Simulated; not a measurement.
## Rb3HS2O8: ¹⁷O NMR of the central transition

Cell: a computed structure from the Materials Project (it need not be an observed phase), taken as it stands.

```xyz
28
Lattice="7.4999 -2.9395 0.0000 7.4999 2.9395 0.0000 -2.2249 0.0000 9.8137" Properties=species:S:1:pos:R:3 pbc="T T T"
Rb    8.9262    1.6164    6.4009
Rb    2.7362    1.6164    8.3197
Rb    3.8486   -1.6164    3.4129
Rb   10.0386   -1.6164    1.4940
Rb    6.9436    1.4876    2.4534
Rb    5.8312   -1.4876    7.3603
H     7.4999    0.0000    0.0000
H     6.3874    0.0000    4.9069
S     5.6823   -1.2830    0.3477
S     8.2050   -1.2830    4.5591
S     7.0926    1.2830    9.4660
S     4.5698    1.2830    5.2546
O    12.8574    0.4021    1.0070
O     1.0299    0.4021    3.8999
O    -0.0825   -0.4021    8.8067
O    11.7449   -0.4021    5.9139
O     3.2298   -1.3461    8.7157
O     8.4325   -1.3461    6.0049
O     9.5450    1.3461    1.0980
O     4.3423    1.3461    3.8088
O     6.0740    1.0328    5.4552
O     5.5884    1.0328    9.2653
O     6.7009   -1.0328    4.3585
O     7.1864   -1.0328    0.5484
O     3.8668    0.1457    5.8483
O     7.7956    0.1457    8.8722
O     8.9080   -0.1457    3.9654
O     4.9792   -0.1457    0.9415
```

Sites (sets of like atoms) are named by element and the number of their first atom in this list.

Method: Kohn–Sham DFT, r2SCAN, plane waves and PAW, scalar-relativistic, 500 eV cutoff, Γ-centred 4×4×2 k-points, Fermi–Dirac smearing 0.02 eV.

¹⁷O has I = 5/2 and Q = -25.58 mb (Pyykkö 2018); at 35.2 T its Larmor frequency is ν₀ = 203.3 MHz. Only the quadrupole interaction is simulated: positions count from each site's isotropic chemical shift, and J coupling is left out, as are shift anisotropy and dipolar coupling, which fast spinning averages.

Problem. Give C_Q, η, the quadrupolar product P_Q = |C_Q|(1 + η²/3)^½, the second-order isotropic shift and the breadth of the pattern (fast magic-angle spinning) for each O site.

Solution. 

```
site                                                         first shell  C_Q (MHz)     η  P_Q (MHz)  δ_QIS (ppm)  breadth (kHz)
 O13                             1 S at 1.45 Å; also 3 Rb at 2.84–3.06 Å      -7.83  0.04       7.83        -8.91           3.93
 O17                             1 S at 1.46 Å; also 4 Rb at 2.93–3.03 Å      -7.93  0.04       7.93        -9.13           4.02
 O21  1 H at 1.21 Å, 1 S at 1.54 Å, angle 109°; also 3 Rb at 3.06–3.17 Å      -8.35  0.56       8.77        -11.2           5.27
 O25                             1 S at 1.46 Å; also 4 Rb at 2.90–3.09 Å      -7.90  0.05       7.90        -9.06           4.01
```

δ_QIS = −(ν_Q²/30ν₀²)[I(I+1) − 3/4](1 + η²/3) × 10⁶ ppm with ν_Q = 3|C_Q|/[2I(2I−1)]; it falls as 1/B₀² in ppm, and the breadth as 1/B₀ in kHz.

At O13, O17 and O25 V_zz points along its bond to S (within 2°) in each case. At O21 V_zz points along the longer of its two bonds, to S (within 11°).

The largest force is 0.5 eV/Å, so the atoms aren't at the calculated equilibrium and relaxing them would move these values.

The run took 2.3 min of wall time (2.3 min of CPU time) and 2.1 GiB at its peak, on 1 thread of Arm Neoverse V2 (aarch64; 8 cores open to the job, memory cap 2.5 GiB, no GPU), a shared host with a load of 0.7 a core.
